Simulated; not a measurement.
**YAs: a relaxation**

Wanted: a converged relaxation for YAs, and a check of what comes out. The structure is shown as the input types it.

The COD entry's cell or inner coordinates are ideal or old and differ from later refinements, so a difference from it is no clean test against experiment.

Program: an electronic-structure code. Level of theory: Kohn-Sham DFT, with the functional, basis and potentials that each input names (as first typed). These are calculated values, not measurements.

### Step 1. The starting structure

Symmetry: Fm-3m, No. 225, cubic system. Conventional cell: a = 5.810 Å, b = 5.810 Å, c = 5.810 Å, α = 90.00°, β = 90.00°, γ = 90.00°. Around Y (site symmetry m-3m) lie 6 As at 2.90 Å. Around As (site symmetry m-3m) lie 6 Y at 2.90 Å.

Coordinates:

```
Y As
1.0
     0.00000    2.90500    2.90500
     2.90500    0.00000    2.90500
     2.90500    2.90500    0.00000
Y As
1 1
Direct
  0.50000 0.50000 0.50000
  0.00000 0.00000 0.00000
```

### Step 2. The run

input.yaml

```yaml
crystal:
  lattice:
    - [0.0, 2.905, 2.905]
    - [2.905, 0.0, 2.905]
    - [2.905, 2.905, 0.0]
  atoms:
    - { symbol: "Y", position: [0.5, 0.5, 0.5] }
    - { symbol: As, position: [0.0, 0.0, 0.0] }
kpoints:
  mp_grid: { grid: [10, 10, 10] }
scf:
  occupations: { method: fermi_dirac, width: 0.1 }
  max_iter: 80
hamiltonian:
  xc: pbesol
  pseudopotentials: { kind: paw }
  hubbard: { sites: [{ species: "Y", l: d, u_eff: 20.0 }] }
relax:
  f_tol: 0.002
  max_steps: 80
  cell: {}
output:
  forces: true
  stress: true
  write_density: true
  write_potential: true
  elf: true
  volumetric_format: npy
```

Started as:

```bash
$ dft run input.yaml --threads 1 --pin off --max-ram 3072MiB --backend cpu --events-out ev --progress --plain --runs-dir out
```

What happens when this is run?

The program finished normally, with warnings (filled band counts differ across k points). Convergence says nothing about whether the input makes sense.

In the input, hamiltonian.hubbard.sites is [{species: Y, l: d, u_eff: 20.0}]. A U of this value distorts the shell's occupations and the levels near the Fermi energy.

The test: delete hamiltonian.hubbard.sites.

Of two timed runs behind this (inputs of 2 atoms), the shorter took 5.1 s of wall time and the longer 19 s, on one thread of Intel Xeon 6975P-C (Granite Rapids). For example: PBEsol relaxation, 5.1 s. The hosts were shared with other jobs. The program was a development build.
